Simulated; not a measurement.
**Calculated field gradients at the nuclei for Na₃InCl₆**

The cell is a Materials Project structure (computed, not necessarily an observed phase).

Space group P-31c (No. 163); a = 6.8924, c = 12.3946 Å, γ = 120.00°.

```
site  Wyckoff  site symmetry       x       y       z
 Na1       4f            3..  0.3333  0.6667  0.0394
 Na3       2a            3.2  0.0000  0.0000  0.7500
  In       2d            3.2  0.3333  0.6667  0.7500
  Cl      12i              1  0.3630  0.0461  0.1283
```

One atom of each set is listed.

All values are calculated (DFT, PBE, plane waves and PAW, scalar-relativistic, 420 eV cutoff, Γ-centred 5×5×3 k-points, Fermi–Dirac smearing 0.02 eV), not measured.

Conventions: |V_zz| ≥ |V_yy| ≥ |V_xx|, η = (V_xx − V_yy)/V_zz, C_Q = eQV_zz/h.

²³Na: I = 3/2, Q = 104.0 mb; ¹¹³In: I = 9/2, Q = 761.0 mb; ³⁵Cl: I = 3/2, Q = -81.12 mb. Q values from Pyykkö, Mol. Phys. 116, 1328 (2018).

(1) What field gradients does the calculation give at each kind of site?

## Answers

(1) 

| site | atoms | first shell | V_zz (10²¹ V/m²) | η | C_Q (MHz) |
| --- | --- | --- | --- | --- | --- |
| Na1 | 4 | 6 Cl at 2.75–2.91 Å | 0.21 | 0.00 | 0.529 |
| Na3 | 2 | 6 Cl at 2.80 Å | 0.11 | 0.00 | 0.282 |
| In | 2 | 6 Cl at 2.54 Å | -1.13 | 0.00 | -20.8 |
| Cl | 12 | 1 In at 2.54 Å, 3 Na at 2.75–2.91 Å | 11.12 | 0.23 | -21.8 |

An axis of threefold or higher order runs through Na1, Na3 and In, so V_zz lies along it and η is zero. At Cl V_zz points along its shortest bond, to In (within 2°).

Without spin–orbit coupling (the program notes it for In) the gradients can shift by some per cent, and by up to a factor of two, as the program warns.

Time and hardware: the run behind this (20 atoms in its input) took 49 s (wall time) on one thread of Intel Xeon Platinum 8488C (Sapphire Rapids). Command: `dft run input.yaml --threads 1 --pin off --max-ram 2560MiB --backend cpu --events-out ev --progress --plain --runs-dir out`. The host was shared, and the program was a development build.
